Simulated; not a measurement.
AlNi: the effect of functional

AlNi:

```xyz
2
Lattice="1.9387 -1.9532 0.0000 1.9387 1.9532 0.0000 0.0000 0.0000 3.0994" Properties=species:S:1:pos:R:3 pbc="T T T"
Ni    1.9387    0.0000    1.5497
Al    0.0000    0.0000    0.0000
```

The cell comes from a database or a generator and needn't be the stable form of this composition.

Alike in all runs:

* Program: an electronic-structure code
* Task: band structure
* Potentials or basis: all-electron LAPW, scalar-relativistic
* Cutoff: 259 eV (chosen from the basis error)
* Basis error allowed: 0.001 eV/atom
* k mesh: 10 × 10 × 9
* Occupations: fermi-dirac, width 0.05 eV
* Spin: collinear spin, ferromagnetic start
* Starting moments: [1.0, 0.0] μB

| functional | pressure (GPa) |
| --- | --- |
| PBEsol | 0.4 |
| LDA | ? |
| r2SCAN | 0.8 |

Problem. What does the run with functional LDA give?

Solution. Pressure -5.1 GPa.

Caveats: the starting moments weren't kept.

Timing: 3 timed runs behind this (inputs of 2 atoms) needed 11 to 19 s of wall time each, on 2 threads of AMD EPYC 9R45 (Zen 5). The hosts were shared with other jobs. The program was a development build.
